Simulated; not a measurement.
YCrO4:

```
Y Cr O
1.0
    -3.55600    3.55600    3.12550
     3.55600   -3.55600    3.12550
     3.55600    3.55600   -3.12550
Y Cr O
2 2 8
Direct
  0.75000 0.25000 0.50000
  0.00000 0.00000 0.00000
  0.25000 0.75000 0.50000
  0.50000 0.50000 0.00000
  0.66800 0.85000 0.18200
  0.60000 0.91800 0.68200
  0.66800 0.48600 0.81800
  0.23600 0.91800 0.31800
  0.08200 0.76400 0.68200
  0.15000 0.33200 0.81800
  0.08200 0.40000 0.31800
  0.51400 0.33200 0.18200
```

Program: an electronic-structure code. Alike in all runs: task band structure; potentials or basis built-in PAW; spin collinear, ferromagnetic start; cell as given; k mesh 6 × 6 × 6; smearing fermi-dirac 0.05 eV.

Question: Order these runs on this cell by their pressure, lowest first.
A. level r2SCAN; cutoff (eV) 500
B. level LDA; cutoff (eV) 420
C. level PBEsol; cutoff (eV) 420

Answer: B (-3.8 GPa), C (1.1 GPa), A (2.9 GPa).

Caveats: only a ferromagnetic start was run, and an antiferromagnetic order may lie lower in energy; the PAW data sets come from PBE, with cores solved anew for the run's functional, which leaves a small shift of forces and pressure; the magnetic or orbital state may not be the lowest (some runs).

Wall-clock times with 12 atoms in the input: LDA band structure, 44 s; PBEsol band structure, 47 s; r2SCAN band structure, 71 s. They ran on 4 threads of Arm Neoverse V2. Each time covers all that its run computed. The hosts were shared, and the program was a development build.
